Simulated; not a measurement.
SrCu4As2: computed DOS

```cif
data_structure
_symmetry_space_group_name_H-M 'R-3m:H'
_symmetry_Int_Tables_number 166
_cell_length_a 4.2030
_cell_length_b 4.2030
_cell_length_c 23.4520
_cell_angle_alpha 90.000
_cell_angle_beta 90.000
_cell_angle_gamma 120.000
_cell_volume 358.78
loop_
_atom_site_label
_atom_site_type_symbol
_atom_site_symmetry_multiplicity
_atom_site_Wyckoff_symbol
_atom_site_fract_x
_atom_site_fract_y
_atom_site_fract_z
_atom_site_occupancy
Sr1 Sr 3 a 0.00000 0.00000 0.00000 1
Cu1 Cu 6 c 0.33333 0.66667 0.81007 1
Cu2 Cu 6 c 0.66667 0.33333 0.77183 1
As1 As 6 c 0.33333 0.66667 0.91407 1
```

The runs use the primitive cell with vectors (2.101, 1.213, 7.817), (-2.101, 1.213, 7.817), (0.000, -2.427, 7.817) Å, to which the k mesh refers.

The cell is COD entry 1521016, as deposited and not checked against the literature; nothing was relaxed.

Theory: DFT, PBE, all-electron LAPW, scalar-relativistic.

The runs use a Γ-centred 9×9×9 k mesh, Fermi–Dirac smearing of 0.05 eV, basis error target 1 meV/atom, no spin polarisation.

**Question.** Where is the centre of the filled Cu 3d states between -14 eV and the top of the filled states?

**Answer.** -3.10 eV from the Fermi level.

**Question.** Tabulate the density of states.

**Answer.** States per eV and cell, averaged over 0.4 eV, from -5.8 to 4.0 eV, with energies (bin centres) from the Fermi level; empty bins are left out. The partial columns, the largest 4 alone, are projections on Löwdin-orthogonalised atomic shells (those that the program's projection atoms carry: the occupied ones and, for some elements, an empty d or f shell; other empty shells have no column), summed over atoms of an element. Weights on diffuse s and p shells depend on that basis and aren't pure angular character.
| E (eV) | total | Cu 3d | As 4p | Cu 4s | Sr 5s |
| --- | --- | --- | --- | --- | --- |
| -5.7 | 1.79 | 0.45 | 0.79 | 0.44 | 0.03 |
| -5.3 | 1.58 | 0.54 | 0.66 | 0.30 | 0.02 |
| -4.9 | 5.94 | 2.67 | 2.28 | 0.67 | 0.14 |
| -4.5 | 7.04 | 4.24 | 2.34 | 0.24 | 0.07 |
| -4.1 | 6.73 | 4.12 | 2.35 | 0.06 | 0.04 |
| -3.7 | 19.97 | 18.34 | 0.98 | 0.28 | 0.07 |
| -3.3 | 12.83 | 11.35 | 0.96 | 0.19 | 0.03 |
| -2.9 | 19.76 | 18.37 | 0.79 | 0.21 | 0.08 |
| -2.5 | 24.00 | 23.04 | 0.48 | 0.24 | 0.02 |
| -2.1 | 6.20 | 4.66 | 1.01 | 0.25 | 0.04 |
| -1.7 | 6.08 | 3.79 | 1.52 | 0.36 | 0.04 |
| -1.3 | 4.77 | 2.31 | 1.80 | 0.24 | 0.05 |
| -0.9 | 3.33 | 1.45 | 1.43 | 0.12 | 0.03 |
| -0.5 | 2.14 | 0.80 | 1.07 | 0.05 | 0.01 |
| -0.1 | 1.26 | 0.27 | 0.45 | 0.11 | 0.05 |
| 0.3 | 1.25 | 0.14 | 0.27 | 0.16 | 0.04 |
| 0.7 | 1.27 | 0.10 | 0.21 | 0.20 | 0.04 |
| 1.1 | 2.04 | 0.15 | 0.35 | 0.46 | 0.09 |
| 1.5 | 3.03 | 0.26 | 0.49 | 1.06 | 0.11 |
| 1.9 | 3.48 | 0.26 | 0.59 | 1.19 | 0.17 |
| 2.3 | 2.56 | 0.14 | 0.36 | 0.81 | 0.15 |
| 2.7 | 2.94 | 0.12 | 0.41 | 0.75 | 0.13 |
| 3.1 | 2.84 | 0.09 | 0.32 | 0.52 | 0.17 |
| 3.5 | 4.76 | 0.13 | 0.48 | 0.96 | 0.27 |
| 3.9 | 3.84 | 0.08 | 0.34 | 0.66 | 0.17 |

Cost: the run behind this (7 atoms in its input) needed 4.4 min on 4 threads (processor not recorded). The program was a development build.
